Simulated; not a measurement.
Space group Pm-3m (No. 221). a = 3.545 Å, b = 3.545 Å, c = 3.545 Å, α = 90.00°, β = 90.00°, γ = 90.00°
| atom | site | symmetry | x | y | z |
| --- | --- | --- | --- | --- | --- |
| Fe | 1a | m-3m | 0.0000 | 0.0000 | 0.0000 |
| Co | 3c | 4/mm.m | 0.5000 | 0.5000 | 0.0000 |

Equation of state of this FeCo₃ structure (not necessarily the ground state), with shape and atoms relaxed at each volume where symmetry leaves them free. It has no gap at any of these volumes. Level of theory: DFT PBE, scalar-relativistic, plane waves, PAW.

Plane waves to 420 eV, a k mesh through Γ of 12×12×12 on the computed 4-atom cell and Gaussian smearing (0.10 eV); collinear spin.

```tsv
V (Å³/atom)	E − E(largest V) (meV/atom)	P (GPa)
9.801	66.34	32.85
10.136	8.21	22.93
10.470	-30.55	14.04
10.804	-51.45	6.31
11.138	-57.81	0.02
11.472	-52.25	-5.42
11.806	-35.89	-10.17
12.252	0.00	-15.40
```

Problem. Fit a third-order Birch–Murnaghan equation to E(V).

Solution. V0 = 11.14 Å³/atom, B0 = 198 GPa, B0' = 4.3.

Only parallel moments were tried here.

Timing: 8 of the runs behind this (inputs of 4 atoms) needed 34 to 63 s of wall time each (median 36 s), on one thread of Intel Xeon Platinum 8259CL (Skylake/Cascade Lake) or Intel Xeon Platinum 8488C (Sapphire Rapids). The hosts were shared, so the times are rough. The program was a development build.
